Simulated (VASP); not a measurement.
Set up this calculation in VASP 6.6.1, as the native input.

```yaml
Task: relaxation of cell and atoms
Functional: PBE
Potentials_or_basis: VASP PAW PBE potentials, release 64 (Al, Ni)
Cutoff: 600 eV
k_mesh: 4 × 4 × 6
Occupations: gaussian, width 0.1 eV
Spin: no spin polarisation
Dipole_correction: no
Further_INCAR_settings: ALGO = Fast; EDIFF = 1e-07; IBRION = 2; EDIFFG = -0.04; NSW = 60; ISIF = 3
```

The structure of Al3Ni5 lies in POSCAR:

```
Al3Ni5
1.0
    3.2778490000     -3.7004720000      0.0000000000
    3.2778490000      3.7004720000      0.0000000000
    0.0000000000      0.0000000000      3.7252730000
Al Ni
3 5
Direct
    0.5000000000      0.5000000000      0.0000000000
    0.7787370000      0.2212630000      0.5000000000
    0.2212630000      0.7787370000      0.5000000000
    0.0000000000      0.0000000000      0.0000000000
    0.0000000000      0.5000000000      0.0000000000
    0.5000000000      0.0000000000      0.0000000000
    0.2758920000      0.2758920000      0.5000000000
    0.7241080000      0.7241080000      0.5000000000
```

The cell comes from a database or a generator and needn't be the stable form of this composition.

One way to write it, as run:

INCAR

```
SYSTEM = Al3Ni5
PREC = Accurate ; ENCUT = 600
EDIFF = 1E-7 ; ISMEAR = 0
SIGMA = 0.1 ; LREAL = .FALSE.
LASPH = .TRUE. ; NELM = 100
ALGO = Fast ; ISIF = 3
LWAVE = .FALSE. ; LCHARG = .FALSE.
GGA = PE ; IBRION = 2
NSW = 60 ; EDIFFG = -0.04
```

KPOINTS

```
Automatic mesh
0
G
  4 4 6
  0 0 0
```

Potentials or basis: VASP PAW PBE potentials, release 64 (Al, Ni).

Run with:

```bash
$ cat potpaw_PBE.64/Al/POTCAR potpaw_PBE.64/Ni/POTCAR > POTCAR
$ mpirun -np 1 vasp_std > vasp.out
```

Results of the run:

```json
{
 "Relaxed volume": "11.73 Å³/atom",
 "Relaxed cell": "a = 5.007 Å, b = 5.007 Å, c = 3.769 Å, α = 90.00°, β = 90.00°, γ = 96.88°",
 "Space group after relaxing (to 0.05 Å)": "Cmmm (No. 65)",
 "Energy gained by relaxing": "8.9 meV/atom",
 "Ionic steps": "3",
 "Pressure after relaxing": "0.0 GPa",
 "Largest force after relaxing": "0.024 eV/Å",
 "Band gap on the k mesh": "none (metal or under the smearing width)"
}
```

It took 2.5 min on 1 thread of Intel(R) Xeon(R) 6975P-C (Granite Rapids), on a shared host, peak memory 0.26 GiB.
